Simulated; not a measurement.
# YNiC2 (Amm2): equation of state

How stiff is YNiC2 in PBEsol, and what volume does it want? The cell is scaled to several volumes.

Everything below comes from runs of the program. Logs are shortened: lines on timing, memory, paths and dates and some standing lists are left out, and cuts for length are marked.

### 1 Starting point

Symmetry: Amm2, No. 38, orthorhombic system. The conventional cell has a = 3.611 Å, b = 4.486 Å, c = 5.982 Å, α = 90.00°, β = 90.00°, γ = 90.00°. Y (site symmetry mm2) has 8 C at 2.64 to 2.67 Å and 6 Ni at 2.95 Å as nearest neighbours. Ni (site symmetry mm2) has 4 C at 1.93 to 1.98 Å as nearest neighbours. C (site symmetry m) is surrounded by 1 C at 1.37 Å.

The cell is a database's computed one.

### 2 Single point, PBEsol, collinear spin, ferromagnetic start, 11.38 Å³/atom (volume scaled by 0.94)

Input file input.yaml:

```yaml
crystal:
  lattice:
    - [3.536813043, 0.0, 0.0]
    - [0.0, 2.1970116202, 2.9301719208]
    - [0.0, -2.1970116202, 2.9301719208]
  atoms:
    - { symbol: "Y", position: [0.0, 0.00313647, 0.00313647] }
    - { symbol: Ni, position: [0.5, 0.61343209, 0.61343209], spin: 1.0 }
    - { symbol: C, position: [0.5, 0.15059106, 0.45584038] }
    - { symbol: C, position: [0.5, 0.45584038, 0.15059106] }
hamiltonian:
  xc: pbesol
  pseudopotentials: { kind: paw }
magnetization:
  spin_polarized: true
kpoints:
  mp_grid: { grid: [7, 8, 8] }
scf:
  occupations: { method: fermi_dirac, width: 0.05 }
output:
  forces: true
  stress: true
  eigenvalues: true
  write_density: true
  write_potential: true
  elf: true
  volumetric_format: npy
```

Potentials or basis: built-in PAW.

Launch:

```bash
$ dft run input.yaml --threads 2 --pin off --max-ram 5632MiB --backend cpu --events-out ev --progress --plain --runs-dir out
```

Output:

```text
Warning: RAYON_NUM_THREADS=2 ignored (pool sized by the plan → 2); use --threads N
Engine: dft, aarch64-unknown-linux-gnu
Pseudopotentials: kind: paw
Pseudopotential: Y, paw, valence charge 11, recommended cutoff 420 eV (normal), Y.paw
Pseudopotential: Ni, paw, valence charge 18, recommended cutoff 420 eV (normal), Ni.paw
Pseudopotential: C, paw, valence charge 4, recommended cutoff 420 eV (normal), C.paw
Functional definition: PBEsol
  exchange = pbesol_x
  correlation = pbesol_c
Crystal: 4 atoms, lattice volume = 45.537 Å³
Basis set: ecut = 420 eV, 901 PW (Γ), exchange–correlation on 48×50×50 points (8 copies of the dense FFT grid, shifted against one another)
Bands: 23, of which v1, the nominal top of the filled ones, is band 19 counted from 1 (18 counted from 0)
Symmetry: 4 space group operations
Space group: Amm2 (ITA 38), of the structure as read, at distance tolerance 3.6e-5 Å
Magnetic group: BNS 38.187 (UNI 285), of the structure as read, at distance tolerance 3.6e-5 Å
k-points: 84 of 448 (time reversal used)
Non-local potential: Y, projectors of the file, l = 0: 3, l = 1: 2, l = 2: 2, l = 3: 1
Non-local potential: Ni, projectors of the file, l = 0: 3, l = 1: 2, l = 2: 3, l = 3: 1
Non-local potential: C, projectors of the file, l = 0: 2, l = 1: 2, l = 2: 1
PAW form: soft (Blöchl's): semilocal exchange-correlation on the pseudo side does not see the compensation charge
PAW frozen core: Y, regenerated for the run's functional, and the local potential with it (the file was generated under x = pbe(κ = 0.804, μ = 0.2195149727645171), c = pbe(β = 0.06672455060314922))
PAW frozen core: Ni, regenerated for the run's functional, and the local potential with it (the file was generated under x = pbe(κ = 0.804, μ = 0.2195149727645171), c = pbe(β = 0.06672455060314922))
PAW frozen core: C, regenerated for the run's functional, and the local potential with it (the file was generated under x = pbe(κ = 0.804, μ = 0.2195149727645171), c = pbe(β = 0.06672455060314922))
PAW one-centre angular grid: Y, 590 points (default); XC on 64 Gauss nodes
PAW one-centre angular grid: Ni, 590 points (default); XC on 64 Gauss nodes
PAW one-centre angular grid: C, 110 points (default); XC on 64 Gauss nodes
Initial density: superposition of atomic densities (chi_scale 0.1, normalization cell, long waves kept (reshape's long-wave potential 0.00 eV rms))
Starting moments: Σ|m| = 1 μB on 1 of 4 sites
Initial wavefunctions: pseudopotential atomic-orbital guess
Functional: x = pbesol(κ = 0.804, μ = 0.12345679012345678), c = pbesol(β = 0.046)
SCF iter   1: F=—  HF=-10097.004996 eV  |F-HF|=—  |Δ(HF+E_count)|=         —  Δρ=1.46e-1 (↑1.46e-1 ↓4.89e-2)  dr2=1.18e1  dr2_m=1.38e0  M=0.096 μB ∫|m|=0.216 μB  β_m=0.30  ethr=3.10e-3  ⟨swp⟩=5.6  Hψ=14734  notcnv=0
Mixer restart at iter 1: flushing history
preconditioner: auto → Kerker (q_TF=auto, 2.636 Å⁻¹)  [metal: Δε(μ)=0.010 eV  Ē_g=12.219 eV  σ=0.050 eV  W_gap=0.05  n_scr=16 (ndim 8)  ℏωp=28.6 eV  f_vac=0.000  D(μ)=1.25/eV (n_scr^D=8)]
spin=Collinear: Kerker preconditioning applied to the charge; magnetization (m = ρ↑ − ρ↓) channel mixes plain (no charge-response kernel on spin).
SCF iter   2: F=—  HF=-10093.219426 eV  |F-HF|=—  |Δ(HF+E_count)|=    3.79e0  Δρ=7.08e-2 (↑3.70e-2 ↓7.08e-2)  dr2=1.12e0  dr2_m=8.85e-1  M=0.047 μB ∫|m|=0.121 μB  β_m=0.31  ethr=3.10e-3  ⟨swp⟩=3.1  Hψ=9655  notcnv=0  defer=2
SCF iter   3: F=—  HF=-10093.904680 eV  |F-HF|=—  |Δ(HF+E_count)|=   6.85e-1  Δρ=4.31e-2 (↑3.33e-2 ↓4.31e-2)  dr2=4.56e-1  dr2_m=4.74e-1  M=0.034 μB ∫|m|=0.095 μB  β_m=0.46  ethr=3.04e-3  ⟨swp⟩=2.0  Hψ=6908  notcnv=0  defer=4
SCF iter   4: F=—  HF=-10094.835072 eV  |F-HF|=—  |Δ(HF+E_count)|=   9.30e-1  Δρ=2.81e-2 (↑9.89e-3 ↓2.81e-2)  dr2=5.93e-1  dr2_m=3.95e-2  M=0.006 μB ∫|m|=0.032 μB  β_m=0.68  ethr=1.23e-3  ⟨swp⟩=2.4  Hψ=6450  notcnv=0  defer=4
SCF iter   5: F=—  HF=-10094.995501 eV  |F-HF|=—  |Δ(HF+E_count)|=   1.60e-1  Δρ=4.88e-3 (↑4.88e-3 ↓3.04e-3)  dr2=1.84e-2  dr2_m=7.38e-4  M=0.000 μB ∫|m|=0.006 μB  β_m=0.84  ethr=1.23e-3  ⟨swp⟩=2.8  Hψ=6859  notcnv=0  defer=5
SCF iter   6: F=—  HF=-10094.994548 eV  |F-HF|=—  |Δ(HF+E_count)|=   9.53e-4  Δρ=4.30e-3 (↑3.15e-3 ↓4.30e-3)  dr2=1.55e-2  dr2_m=1.58e-4  M=-0.000 μB ∫|m|=0.002 μB  β_m=0.92  ethr=4.98e-5  ⟨swp⟩=2.0  Hψ=6851  notcnv=0  defer=4
SCF iter   7: F=—  HF=-10094.998605 eV  |F-HF|=—  |Δ(HF+E_count)|=   4.06e-3  Δρ=5.43e-4 (↑5.43e-4 ↓4.17e-4)  dr2=4.20e-4  dr2_m=3.81e-6  M=0.000 μB ∫|m|=0.000 μB  β_m=0.96  ethr=4.18e-5  ⟨swp⟩=2.0  Hψ=5913  notcnv=0  defer=4
SCF iter   8: F=—  HF=-10094.998578 eV  |F-HF|=—  |Δ(HF+E_count)|=   2.62e-5  Δρ=2.66e-4 (↑1.83e-4 ↓2.66e-4)  dr2=9.46e-5  dr2_m=9.17e-7  M=0.000 μB ∫|m|=0.000 μB  β_m=0.98  ethr=1.14e-6  ⟨swp⟩=2.0  Hψ=5528  notcnv=0  defer=4
SCF iter   9: F=—  HF=-10094.998594 eV  |F-HF|=—  |Δ(HF+E_count)|=   1.55e-5  Δρ=1.19e-4 (↑9.90e-5 ↓1.19e-4)  dr2=1.81e-5  dr2_m=4.75e-8  M=-0.000 μB ∫|m|=0.000 μB  β_m=0.99  ethr=2.56e-7  ⟨swp⟩=2.1  Hψ=4910  notcnv=0  defer=4
SCF iter  10: F=—  HF=-10094.998592 eV  |F-HF|=—  |Δ(HF+E_count)|=   1.97e-6  Δρ=3.02e-5 (↑3.02e-5 ↓2.94e-5)  dr2=1.30e-6  dr2_m=2.23e-10  M=-0.000 μB ∫|m|=0.000 μB  β_m=1.00  ethr=4.88e-8  ⟨swp⟩=2.0  Hψ=4982  notcnv=0  defer=4
SCF iter  11: F=—  HF=-10094.998592 eV  |F-HF|=—  |Δ(HF+E_count)|=   2.47e-9  Δρ=2.59e-6 (↑2.59e-6 ↓2.53e-6)  dr2=1.46e-8  dr2_m=1.11e-11  M=-0.000 μB ∫|m|=0.000 μB  β_m=0.93  ethr=3.51e-9  ⟨swp⟩=2.0  Hψ=5356  notcnv=0  defer=4
SCF iter  12: F=—  HF=-10094.998592 eV  |F-HF|=—  |Δ(HF+E_count)|=   1.27e-8  Δρ=1.22e-5 (↑1.20e-5 ↓1.22e-5)  dr2=1.95e-7  dr2_m=2.65e-12  M=-0.000 μB ∫|m|=0.000 μB  β_m=0.93  ethr=3.95e-11  ⟨swp⟩=2.0  Hψ=7025  notcnv=0  defer=4
SCF iter  13: F=-10094.998592 eV  HF=-10094.998592 eV  |F-HF|=4.11e-9  |Δ(HF+E_count)|=   1.96e-8  Δρ=1.79e-6 (↑1.79e-6 ↓1.78e-6)  dr2=4.74e-9  dr2_m=3.21e-14  M=0.000 μB ∫|m|=0.000 μB  ethr=3.95e-11  ⟨swp⟩=6.1  Hψ=24154  notcnv=0
SCF 1 converged in 13 iterations: F = -10094.998592 eV  dr2 = 4.74e-9
WARN: the starting moments were not kept: the SCF closed with an absolute magnetisation of 9.6e-8 μB, where they sum to 1 μB in size (1 site). That is at most 0.1 of that sum. Measured as dr2_m measures the in/out step, that magnetisation stands 1.6e-15 eV from none, at or under the dr2_threshold of 1.0e-7 eV: it is no larger than a step whose dr2_m would equal this threshold. The system may hold no moment; this SCF shows only that its start led to no more than that. To try another start: raise the starting moments (crystal.atoms[].spin, magnetization.per_species, magnetization.initial_magnetization, or on a non-collinear deck that types none of these the spinor_matrix: blocks that start its atoms; where the total moment is fixed, keep their sum and leave initial_magnetization as it is; typed ones take the place of any that the run laid by itself, positive ones on a crystal's lanthanoids without a Hubbard term where scf.initial_density.shell_occupations: [] is typed) or, if the notice of its spin-set hold's release reads "site moments contracting" or "site moments show no strong build", lengthen the hold (scf.mixing.spin_hold: { on: { confirm: 4 } }). Each may lead to a state that holds a moment. A second SCF, from the converged charge density, with the starting moments and any scf.initial_density.shell_occupations laid on it anew, would have followed, and was not run: the deck does not ask for one (magnetization.retry_lost_moments is false, the default). To let it run, set magnetization.retry_lost_moments: true and run the deck again, where that key's refused combinations let it; where memory then withholds it, that run's warning says so.
SCF converged after 13 iterations
Magnetization: 0.0000 μB (18.5000 up, 18.5000 down)
Absolute magnetization: 0.0000 μB (∫|ρ↑−ρ↓|, with the PAW one-centre terms)
Spin contamination: 0.0000 ħ² per cell (⟨S²⟩ above its minimum at these occupations)
Per-site moments (μB) at R_I (Å): [(7.1659872321937705e-9, 1.0653026835222177), (-1.8604787349475833e-8, 0.7790469041098859), (-1.710414449931016e-9, 0.5532749500559724), (-1.7104143462943444e-9, 0.5532749500559724)]
Free energy (F): -10094.998592 eV
Harris-Foulkes:  -10094.998592 eV  (|F-HF|=4.11e-9)
Internal energy: -10094.990816 eV  (E = F + TS)
E sigma→0 (E₀):  -10094.994704 eV
Entropy (-TS):   -0.007776 eV (-1.944 meV/atom)
Fermi energy:    14.889320 eV
--- Per-component energies (eV) ---
  E_band       = -374.852742
  E_kinetic    = 774.142191
  E_local      = -5130.890079  (includes V_loc(G=0)·N_el)
  E_nonlocal   = 738.508860
  E_hartree    = 2130.603721
  E_xc         = -356.361840
  E_vxc        = -432.502173  (∫ρ·V_xc dr)
  E_paw        = -4555.560933  (= ΣΔE_a)
  E_vpaw       = -585.325196  (= ΣTr[D̂ρ^β])
  E_aug_tail   = 0.000540  (compensation charges beyond the density's cutoff)
  E_ewald      = -3695.821540
  E_core_change = 0.388263  (= ΣΔE_core)
  E_smearing   = -0.007776  (= −TS)
  E_closure    = -0.000000  (closes the sum)
  Σ components = -10094.998592   (vs F -10094.998592, Δ=0.00e0)
--- Forces (eV/Å), atoms counted from 1 ---
  atom   1  Y      0.00000000     0.00000000    -0.02325344
  atom   2  Ni     0.00000000     0.00000000     0.07905065
  atom   3  C     -0.00000000    -1.12373000    -0.02789151
  atom   4  C      0.00000000     1.12373000    -0.02789151
  max |Σ_I F_I| component: 1.42e-5 eV/Å
--- Stress (GPa, compression-positive) ---
        3.778465       0.000000       0.000000
        0.000000      15.253937       0.000000
        0.000000       0.000000       8.667246
  P = ⅓ Tr σ = 9.2332 GPa (92.332 kbar)
--- Band table (eV; the first three rows and the last of 168) ---
  k-point 0 ↑: bands = ["-88.9874", "-49.7252", "-49.6795", "-49.2094", "-27.3285", "-7.4205", "-7.3358", "-7.3011", "-1.3883", "6.2471", "7.7992", "9.2791", "10.6470", "11.0791", "11.9996", "12.3721", "12.7387", "13.6039", "15.2567", "15.4369", "16.8207", "18.6175", "18.8173"]
  k-point 1 ↑: bands = ["-88.9874", "-49.7252", "-49.6796", "-49.2094", "-27.3251", "-7.4139", "-7.3894", "-7.3132", "-1.2823", "6.0532", "7.8796", "9.4850", "10.4777", "11.1786", "12.0434", "12.3620", "12.3788", "13.4282", "15.1895", "15.9223", "16.8031", "18.5761", "18.7023"]
  k-point 2 ↑: bands = ["-88.9874", "-49.7253", "-49.6797", "-49.2094", "-27.3169", "-7.5411", "-7.3980", "-7.3134", "-1.0233", "5.6389", "8.1264", "9.8234", "10.1121", "11.4066", "11.6277", "12.1153", "12.4288", "13.2230", "15.1464", "16.6597", "16.6660", "18.5417", "18.8463"]
  k-point 83 ↓: bands = ["-88.9874", "-49.7256", "-49.6804", "-49.2105", "-27.2564", "-7.7967", "-7.6059", "-7.4621", "-0.6012", "6.4754", "7.1056", "8.9017", "9.4576", "10.8491", "11.5443", "12.5160", "12.7391", "13.3112", "14.3222", "16.9083", "19.2517", "20.3859", "20.4043"]
```

It took 17 s on 2 threads of Arm Neoverse V2, shared host; peak memory 0.47 GiB.

Results:

```
Free energy            : -10094.9986 eV
Pressure               : 9.2 GPa
Largest force          : 1.124 eV/Å
Band gap on the k mesh : none (metal or under the smearing width)
Net moment             : 0.00 μB per cell
Absolute moment        : 0.00 μB per cell
```

Caveat: the PAW data sets come from PBE, with cores solved anew for the run's functional, which leaves a small shift of forces and pressure; forces of over 1 eV/Å show positions far from the minimum, so gaps and moduli don't describe the material at rest; the starting moments weren't kept.

### 3 Single point, PBEsol, collinear spin, ferromagnetic start, 11.63 Å³/atom (volume scaled by 0.96)

input.yaml: that of step 2 with these lines changed.

```diff
@@ -2,5 +2,5 @@
   lattice:
-    - [3.536813043, 0.0, 0.0]
-    - [0.0, 2.1970116202, 2.9301719208]
-    - [0.0, -2.1970116202, 2.9301719208]
+    - [3.5617209977, 0.0, 0.0]
+    - [0.0, 2.2124840428, 2.9508076143]
+    - [0.0, -2.2124840428, 2.9508076143]
   atoms:
```

Potentials or basis: built-in PAW.

Launch:

```bash
$ dft run input.yaml --threads 2 --pin off --max-ram 5632MiB --backend cpu --events-out ev --progress --plain --runs-dir out
```

Run time: 17 s. Hardware: 2 threads of Arm Neoverse V2, shared host; peak memory 0.47 GiB.

Results (log left out):

```
Free energy            : -10095.0399 eV
Pressure               : 4.5 GPa
Largest force          : 0.786 eV/Å
Band gap on the k mesh : none (metal or under the smearing width)
Net moment             : 0.00 μB per cell
Absolute moment        : 0.00 μB per cell
```

Caveat: the PAW data sets come from PBE, with cores solved anew for the run's functional, which leaves a small shift of forces and pressure; the starting moments weren't kept.

### 4 Single point, PBEsol, collinear spin, ferromagnetic start, 11.87 Å³/atom (volume scaled by 0.98)

input.yaml: that of step 3 with these lines changed.

```diff
@@ -2,5 +2,5 @@
   lattice:
-    - [3.5617209977, 0.0, 0.0]
-    - [0.0, 2.2124840428, 2.9508076143]
-    - [0.0, -2.2124840428, 2.9508076143]
+    - [3.586285367, 0.0, 0.0]
+    - [0.0, 2.2277430356, 2.9711586547]
+    - [0.0, -2.2277430356, 2.9711586547]
   atoms:
@@ -23,5 +23 @@
   eigenvalues: true
-  write_density: true
-  write_potential: true
-  elf: true
-  volumetric_format: npy
```

Launch:

```bash
$ dft run input.yaml --threads 2 --pin off --max-ram 5632MiB --backend cpu --events-out ev --progress --plain --runs-dir out
```

Wall time 14 s (2 threads of Arm Neoverse V2, shared host); peak memory 0.45 GiB.

It converged, with:

| Item | Value |
| --- | --- |
| Free energy | -10095.0540 eV |
| Pressure | 0.2 GPa |
| Largest force | 0.467 eV/Å |
| Band gap on the k mesh | none (metal or under the smearing width) |
| Net moment | 0.00 μB per cell |
| Absolute moment | 0.00 μB per cell |

Caveat: the PAW data sets come from PBE, with cores solved anew for the run's functional, which leaves a small shift of forces and pressure; the starting moments weren't kept.

### 5 Single point, PBEsol, collinear spin, ferromagnetic start, 12.11 Å³/atom

input.yaml: that of step 4 with these lines changed.

```diff
@@ -2,5 +2,5 @@
   lattice:
-    - [3.586285367, 0.0, 0.0]
-    - [0.0, 2.2277430356, 2.9711586547]
-    - [0.0, -2.2277430356, 2.9711586547]
+    - [3.61051776, 0.0, 0.0]
+    - [0.0, 2.24279581, 2.99123466]
+    - [0.0, -2.24279581, 2.99123466]
   atoms:
```

Launch:

```bash
$ dft run input.yaml --threads 2 --pin off --max-ram 5632MiB --backend cpu --events-out ev --progress --plain --runs-dir out
```

Wall time 15 s (2 threads of Arm Neoverse V2, shared host); peak memory 0.46 GiB.

It converged, with:

- Free energy: -10095.0437 eV
- Pressure: -3.6 GPa
- Largest force: 0.168 eV/Å
- Band gap on the k mesh: none (metal or under the smearing width)
- Net moment: 0.00 μB per cell
- Absolute moment: 0.00 μB per cell

Caveat: the PAW data sets come from PBE, with cores solved anew for the run's functional, which leaves a small shift of forces and pressure; the starting moments weren't kept.

### 6 Single point, PBEsol, collinear spin, ferromagnetic start, 12.35 Å³/atom (volume scaled by 1.02)

input.yaml: that of step 5 with these lines changed.

```diff
@@ -2,5 +2,5 @@
   lattice:
-    - [3.61051776, 0.0, 0.0]
-    - [0.0, 2.24279581, 2.99123466]
-    - [0.0, -2.24279581, 2.99123466]
+    - [3.6344291705, 0.0, 0.0]
+    - [0.0, 2.2576491953, 3.0110447384]
+    - [0.0, -2.2576491953, 3.0110447384]
   atoms:
```

Potentials or basis: built-in PAW.

Launch:

```bash
$ dft run input.yaml --threads 2 --pin off --max-ram 5632MiB --backend cpu --events-out ev --progress --plain --runs-dir out
```

Wall time 16 s (2 threads of Arm Neoverse V2, shared host); peak memory 0.47 GiB.

Results (log left out):

* Free energy: -10095.0114 eV
* Pressure: -7.0 GPa
* Largest force: 0.122 eV/Å
* Band gap on the k mesh: none (metal or under the smearing width)
* Net moment: 0.00 μB per cell
* Absolute moment: 0.00 μB per cell

Caveat: the PAW data sets come from PBE, with cores solved anew for the run's functional, which leaves a small shift of forces and pressure; the starting moments weren't kept.

### 7 Single point, PBEsol, collinear spin, ferromagnetic start, 12.60 Å³/atom (volume scaled by 1.04)

input.yaml: that of step 6 with these lines changed.

```diff
@@ -2,5 +2,5 @@
   lattice:
-    - [3.6344291705, 0.0, 0.0]
-    - [0.0, 2.2576491953, 3.0110447384]
-    - [0.0, -2.2576491953, 3.0110447384]
+    - [3.6580300212, 0.0, 0.0]
+    - [0.0, 2.2723096657, 3.0305975248]
+    - [0.0, -2.2723096657, 3.0305975248]
   atoms:
@@ -23 +23,5 @@
   eigenvalues: true
+  write_density: true
+  write_potential: true
+  elf: true
+  volumetric_format: npy
```

Launch:

```bash
$ dft run input.yaml --threads 2 --pin off --max-ram 5632MiB --backend cpu --events-out ev --progress --plain --runs-dir out
```

Run time: 20 s. Hardware: 2 threads of Arm Neoverse V2, shared host; peak memory 0.48 GiB.

Results (log left out):

| Item | Value |
| --- | --- |
| Free energy | -10094.9594 eV |
| Pressure | -10.1 GPa |
| Largest force | 0.387 eV/Å |
| Band gap on the k mesh | none (metal or under the smearing width) |
| Net moment | 0.00 μB per cell |
| Absolute moment | 0.00 μB per cell |

Caveat: the PAW data sets come from PBE, with cores solved anew for the run's functional, which leaves a small shift of forces and pressure; the starting moments weren't kept.

### 8 Single point, PBEsol, collinear spin, ferromagnetic start, 12.84 Å³/atom (volume scaled by 1.06)

input.yaml: that of step 7 with these lines changed.

```diff
@@ -2,5 +2,5 @@
   lattice:
-    - [3.6580300212, 0.0, 0.0]
-    - [0.0, 2.2723096657, 3.0305975248]
-    - [0.0, -2.2723096657, 3.0305975248]
+    - [3.6813302037, 0.0, 0.0]
+    - [0.0, 2.286783366, 3.0499012142]
+    - [0.0, -2.286783366, 3.0499012142]
   atoms:
@@ -23,5 +23 @@
   eigenvalues: true
-  write_density: true
-  write_potential: true
-  elf: true
-  volumetric_format: npy
```

Launch:

```bash
$ dft run input.yaml --threads 2 --pin off --max-ram 5632MiB --backend cpu --events-out ev --progress --plain --runs-dir out
```

Wall time 21 s (2 threads of Arm Neoverse V2, shared host); peak memory 0.48 GiB.

Results (log left out):

```
Free energy            : -10094.8895 eV
Pressure               : -12.9 GPa
Largest force          : 0.638 eV/Å
Band gap on the k mesh : none (metal or under the smearing width)
Net moment             : 0.00 μB per cell
Absolute moment        : 0.00 μB per cell
```

Caveat: the PAW data sets come from PBE, with cores solved anew for the run's functional, which leaves a small shift of forces and pressure; the starting moments weren't kept.

### 9 Equation of state, PBEsol, collinear spin, ferromagnetic start

Potentials or basis: built-in PAW.

No new run: the results of the series are fitted here.

What came out:

```yaml
Equilibrium_volume: 11.88 Å³/atom
Bulk_modulus_at_fixed_shape_and_positions: 197 GPa
Pressure_derivative_of_the_bulk_modulus: 4.2
```

Energy against volume, from the lowest point:
```tsv
volume (Å³/atom)	energy (meV/atom)
11.384	13.84
11.627	3.52
11.869	0.00
12.111	2.58
12.353	10.64
12.595	23.65
12.838	41.10
```

Caveat: the cell was scaled at fixed shape and fractional positions, which overstates the stiffness of a crystal with free parameters, most of all of layers and chains.
